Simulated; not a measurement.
## Ba2CaOsO6: single run

input.yaml:

```yaml
crystal:
  lattice:
    - [0.0, 4.247701, 4.247701]
    - [4.247701, 0.0, 4.247701]
    - [4.247701, 4.247701, 0.0]
  atoms:
    - { symbol: Ba, position: [0.25, 0.25, 0.25], spin: 0.2 }
    - { symbol: Ba, position: [0.75, 0.75, 0.75], spin: 0.2 }
    - { symbol: Ca, position: [0.5, 0.5, 0.5], spin: 0.2 }
    - { symbol: Os, position: [0.0, 0.0, 0.0], spin: 0.2 }
    - { symbol: O, position: [0.767, 0.233, 0.233], spin: 0.2 }
    - { symbol: O, position: [0.233, 0.767, 0.233], spin: 0.2 }
    - { symbol: O, position: [0.233, 0.767, 0.767], spin: 0.2 }
    - { symbol: O, position: [0.767, 0.233, 0.767], spin: 0.2 }
    - { symbol: O, position: [0.233, 0.233, 0.767], spin: 0.2 }
    - { symbol: O, position: [0.767, 0.767, 0.233], spin: 0.2 }
  symmetry: { tolerance: 0.0003 }
kpoints:
  mp_grid: { grid: [4, 4, 4], shift: [0, 0, 0] }
magnetization:
  spin_polarized: true
scf:
  occupations: { method: fermi_dirac, width: 0.0213 }
  algorithm: direct_min
hamiltonian:
  pseudopotentials: { kind: paw }
  xc: pbe
basis:
  ecutwfc: 420
output:
  forces: true
  stress: true
  eigenvalues: true
```

Run with:

```bash
dft run input.yaml --threads 1 --pin off --max-ram 2560MiB --backend cpu --events-out ev --progress --plain --runs-dir out
```

Origin of the cell: a database entry, scaled a little.

Output (shortened):

```
SCF iter   1: F=—  HF=-28515.786806 eV  Δρ=7.17e-2  dr2=8.04e1  dr2_m=2.16e-1  M=0.125 μB ∫|m|=0.187 μB
SCF iter   2: F=—  HF=-28508.447193 eV  Δρ=2.78e-2  dr2=1.32e1  dr2_m=1.07e-1  M=0.137 μB ∫|m|=0.186 μB  defer=7
SCF iter   3: F=—  HF=-28510.252146 eV  Δρ=1.34e-2  dr2=9.83e-1  dr2_m=7.20e-2  M=0.749 μB ∫|m|=0.754 μB  defer=4
SCF iter   4: F=—  HF=-28513.185416 eV  Δρ=1.01e-2  dr2=5.13e-1  dr2_m=6.53e-3  M=1.777 μB ∫|m|=1.812 μB
SCF iter   5: F=—  HF=-28513.059684 eV  Δρ=3.49e-3  dr2=3.48e-2  dr2_m=4.29e-3  M=1.909 μB ∫|m|=1.954 μB  defer=5
SCF iter   6: F=—  HF=-28513.054495 eV  Δρ=2.51e-4  dr2=2.24e-4  dr2_m=2.49e-5  M=1.971 μB ∫|m|=2.031 μB  defer=4
SCF iter   7: F=—  HF=-28513.054666 eV  Δρ=1.27e-4  dr2=8.57e-5  dr2_m=1.88e-6  M=1.973 μB ∫|m|=2.034 μB  defer=3
SCF iter   8: F=—  HF=-28513.054641 eV  Δρ=4.08e-5  dr2=6.55e-6  dr2_m=7.37e-8  M=1.973 μB ∫|m|=2.034 μB  defer=3
SCF iter   9: F=—  HF=-28513.054640 eV  Δρ=3.85e-6  dr2=5.35e-8  dr2_m=1.05e-8  M=1.974 μB ∫|m|=2.035 μB  defer=2
SCF iter  10: F=-28513.054640 eV  HF=-28513.054640 eV  Δρ=3.12e-6  dr2=6.07e-8  dr2_m=4.62e-9  M=1.974 μB ∫|m|=2.035 μB  defer=1
SCF iter  11: F=-28513.054640 eV  HF=-28513.054640 eV  Δρ=2.51e-6  dr2=3.62e-8  dr2_m=3.19e-9  M=1.974 μB ∫|m|=2.035 μB
SCF iter  12: F=-28513.054640 eV  HF=-28513.054640 eV  Δρ=1.34e-6  dr2=1.98e-8  dr2_m=1.76e-10  M=1.974 μB ∫|m|=2.035 μB  defer=1
SCF 1 converged in 12 iterations: F = -28513.054640 eV  dr2 = 1.98e-8
SCF converged after 12 iterations
Magnetization: 1.9738 μB (41.9869 up, 40.0131 down)
Absolute magnetization: 2.0397 μB (∫|ρ↑−ρ↓|, with the PAW one-centre terms)
Spin contamination: 0.0117 ħ² per cell (⟨S²⟩ above its minimum at these occupations)
Per-site moments (μB) at R_I (Å): [(0.012623, 1.240407), (0.012623, 1.240407), (0.006087, 0.935662), (0.873334, 0.816514), (0.073772, 0.816514), (0.073772, 0.816514), (0.073772, 0.816514), (0 […]
Free energy (F): -28513.054640 eV
Harris-Foulkes:  -28513.054640 eV  (|F-HF|=1.82e-8)
Internal energy: -28513.044710 eV  (E = F + TS)
E sigma→0 (E₀):  -28513.049675 eV
Entropy (-TS):   -0.009930 eV (-0.993 meV/atom)
Fermi energy:    10.078081 eV
--- Per-component energies (eV) ---
  E_band       = -418.009956
  E_kinetic    = 2216.822983
  E_local      = -5138.060206  (includes V_loc(G=0)·N_el)
  E_nonlocal   = 463.016908
  E_hartree    = 1943.387220
  E_xc         = -1183.108974
  E_vxc        = -1291.625044  (∫ρ·V_xc dr)
  E_paw        = -21266.603629  (= ΣΔE_a)
  E_vpaw       = -554.947419  (= ΣTr[D̂ρ^β])
  E_aug_tail   = 0.014433  (compensation charges beyond the density's cutoff)
  E_ewald      = -5548.513446
  E_smearing   = -0.009930  (= −TS)
  Σ components = -28513.054640   (vs F -28513.054640, Δ=0.00e0)
--- Forces (eV/Å), atoms counted from 1 ---
  atom   1  Ba     0.000000     0.000000     0.000000
  atom   2  Ba    -0.000000    -0.000000    -0.000000
  atom   3  Ca     0.000000     0.000000     0.000000
  atom   4  Os     0.000000    -0.000000     0.000000
  atom   5  O     -1.138098    -0.000000     0.000000
  atom   6  O      0.000000    -1.138098     0.000000
  atom   7  O      1.138098     0.000000    -0.000000
  atom   8  O     -0.000000     1.138098    -0.000000
  atom   9  O      0.000000     0.000000    -1.138098
  atom  10  O      0.000000    -0.000000     1.138098
  max |Σ_I F_I| component: 2.24e-16 eV/Å
--- Stress (GPa, compression-positive) ---
       -4.799691       0.000000       0.000000
        0.000000      -4.799691      -0.000000
        0.000000       0.000000      -4.799691
  P = ⅓ Tr σ = -4.7997 GPa (-47.997 kbar)
```

Caveats: no spin-orbit coupling, though heavy elements are present; one start, so the magnetic state may not be the lowest; the k mesh is coarse if the cell is a metal.

The run took 45 s of wall time on 1 CPU thread(s) of a shared host, from the program's own first density.
